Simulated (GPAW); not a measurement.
Crystal: Nb.

```
Nb
1.0
    -1.66395    1.66395    1.66395
     1.66395   -1.66395    1.66395
     1.66395    1.66395   -1.66395
Nb
1
Direct
  0.00000 0.00000 0.00000
```

```yaml
Program: GPAW 26.7.0
Task: relaxation of cell and atoms
Functional: PBEsol
Dispersion: D3(BJ)
Potentials_or_basis: PAW data sets generated in the run's folder for this functional
Cutoff: 600 eV
Basis: pw
k_mesh: 11 × 11 × 11
Occupations: fermi-dirac, width 0.05 eV
Spin: no spin polarisation
```

At the start: pressure -14.9 GPa; volume 18.43 Å³/atom.

Problem. Where does the relaxation end?

Solution. Over 15 steps the energy falls by 78.3 meV/atom and the volume is 16.81 Å³/atom (-8.8 %); space group Im-3m (No. 229, to 0.05 Å).

The path:
| step | energy change (eV) | largest force (eV/Å) | pressure (GPa) | volume (Å³) |
| --- | --- | --- | --- | --- |
| 1 | 0.0000 | 0.0000 | -14.91 | 18.43 |
| 2 | -0.0632 | 0.0000 | -7.01 | 17.50 |
| 3 | -0.0664 | 0.0000 | 6.79 | 16.25 |
| 4 | -0.0696 | 0.0000 | 5.73 | 16.33 |
| 5 | -0.0743 | 0.0000 | 3.82 | 16.49 |
| 6 | -0.0777 | 0.0000 | 1.39 | 16.70 |
| 7 | -0.0779 | 0.0000 | -1.15 | 16.92 |
| 8 | -0.0779 | 0.0000 | -1.11 | 16.92 |
| 9 | -0.0780 | 0.0000 | -1.02 | 16.91 |
| 10 | -0.0781 | 0.0000 | -0.91 | 16.90 |
| 11 | -0.0781 | 0.0000 | -0.75 | 16.89 |
| 12 | -0.0782 | 0.0000 | -0.57 | 16.87 |
| 13 | -0.0782 | 0.0000 | -0.37 | 16.85 |
| 14 | -0.0783 | 0.0000 | -0.15 | 16.83 |
| 15 | -0.0783 | 0.0000 | 0.09 | 16.81 |

Final structure:
```cif
data_structure
_symmetry_space_group_name_H-M 'P 1'
_symmetry_Int_Tables_number 1
_cell_length_a 2.7952
_cell_length_b 2.7952
_cell_length_c 2.7952
_cell_angle_alpha 109.471
_cell_angle_beta 109.471
_cell_angle_gamma 109.471
_cell_volume 16.81
loop_
_atom_site_label
_atom_site_type_symbol
_atom_site_fract_x
_atom_site_fract_y
_atom_site_fract_z
_atom_site_occupancy
Nb1 Nb 0.00000 0.00000 0.00000 1
```

Caveat: the real-space grid changes only in steps as the cell moves; pairwise dispersion overbinds metals, which lowers pressure and volume.

Cost: the PBEsol+D3(BJ) cell relaxation behind this took 1.7 min on one thread of Arm Neoverse V1. The host was shared with other jobs.
